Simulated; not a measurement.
**CaAlSiH: what changed settings do**

The reference input for the program (plane-wave DFT with PAW):

```yaml
crystal:
  lattice:
    - [4.1432802295, 0.0, 0.0]
    - [-2.0716401148, 3.5881859337, 0.0]
    - [0.0, 0.0, 4.698226]
  atoms:
    - { symbol: Ca, position: [0.0, 0.0, 0.999921] }
    - { symbol: Al, position: [0.66666667, 0.33333333, 0.457112] }
    - { symbol: Si, position: [0.33333333, 0.66666667, 0.565892] }
    - { symbol: H, position: [0.66666667, 0.33333333, 0.083775] }
basis:
  ecutwfc: 420
kpoints:
  mp_grid: { grid: [6, 6, 4] }
hamiltonian:
  xc: pbe
scf:
  occupations: { method: gaussian, width: 0.1 }
output:
  forces: true
  stress: true
  eigenvalues: true
```

Command:

```bash
dft run input.yaml --threads 1 --pin off --max-ram 1331MiB --backend cpu --events-out ev --progress --plain --runs-dir out
```

The run converges in 6 SCF iterations on 24 irreducible k-points: pressure -0.02 GPa, largest force 0.011 eV/Å, gap on the sampled k-points 0.37 eV.

These settings were drawn at random to show what each does; none of the numbers is a converged property of the crystal. Each trial's input is given as a difference from the reference's; energies are extrapolated to zero smearing where there is one, and pressure is positive in compression.

Trial 1:

```diff
 scf:
-  occupations: { method: gaussian, width: 0.1 }
+  occupations: { method: fermi_dirac, width: 0.12 }
+  eigensolver: { kind: davidson, full_accuracy: true }
+  max_iter: 72
```

The run converges in 6 SCF iterations on 24 irreducible k-points: energy 0.24 meV per atom above the reference, pressure -0.02 GPa, largest force 0.023 eV/Å.

Trial 2:

```diff
 kpoints:
-  mp_grid: { grid: [6, 6, 4] }
+  mp_grid: { grid: [3, 3, 2] }
 scf:
+  eigensolver: { real_solve: false }
+  max_iter: 60
```

The run converges in 6 SCF iterations on 6 irreducible k-points: energy 73.8 meV per atom above the reference, pressure 0.17 GPa, largest force 0.112 eV/Å, gap on the sampled k-points 0.72 eV.

Trial 3:

```diff
 crystal:
   atoms:
-    - { symbol: Al, position: [0.66666667, 0.33333333, 0.457112] }
+    - { symbol: Al, position: [0.6666666667, 0.3333333333, 0.457112], spin: -0.1 }
 kpoints:
-  mp_grid: { grid: [6, 6, 4] }
+  mp_grid: { grid: [3, 6, 1] }
 scf:
+  lower_state_search: "off"
+  mixing: { ndim: 12, preconditioner: ldos }
+  max_iter: 89
 output:
-  eigenvalues: true
+  eigenvalues: false
+  populations: true
+magnetization:
+  spin_polarized: true
```

The run converges in 14 SCF iterations on 8 irreducible k-points: energy 316 meV per atom above the reference, pressure 1.64 GPa, largest force 0.120 eV/Å, cell moment 0.00 μB. It warns that the starting moments were lost; that the mesh lowers the symmetry.

Trial 4:

```diff
 kpoints:
-  mp_grid: { grid: [6, 6, 4] }
+  mp_grid: { grid: [3, 3, 2] }
 hamiltonian:
-  xc: pbe
+  xc: rpbe
 scf:
-  occupations: { method: gaussian, width: 0.1 }
+  occupations: { method: tetrahedron_uncorrected }
```

The run converges in 6 SCF iterations on 6 irreducible k-points: pressure 1.98 GPa, largest force 0.116 eV/Å, gap on the sampled k-points 0.79 eV. It warns that the printed bands weren't solved further after the SCF. Forces of RPBE on these PAW sets can be off by 10 %.

Trial 5 (volume scaled):

```diff
 crystal:
   lattice:
-    - [4.1432802295, 0.0, 0.0]
-    - [-2.0716401148, 3.5881859337, 0.0]
-    - [0.0, 0.0, 4.698226]
+    - [4.3155596333, 0.0, 0.0]
+    - [-2.1577798167, 3.737384274, 0.0]
+    - [0.0, 0.0, 4.8935802916]
```

The run converges in 6 SCF iterations on 24 irreducible k-points: energy 48.5 meV per atom above the reference, pressure -6.17 GPa, largest force 0.299 eV/Å, gap on the sampled k-points 0.41 eV.

Trial 6:

```diff
 hamiltonian:
+  dispersion: rvv10
 scf:
+  max_iter: 90
```

The program refuses the input:

```text
Error: inconsistent input (hamiltonian.dispersion, hamiltonian.xc): `dispersion: rvv10` has no transferable b for PBE exchange — Sabatini et al. (2013) fitted b=6.3 to rPW86, and the PBE refits of Peng & Perdew (2017) are task-dependent (b=6.6 S22 / b=10.0 layered). Use `xc: {exchange: rpw86 …
```

Wall-clock times with 4 atoms in the input, where recorded: RPBE single point, 2.2 s; PBE single point (5 runs), 2.1 to 11 s each. They ran on one thread (processor not recorded). This isn't a like-for-like benchmark. The program was a development build.
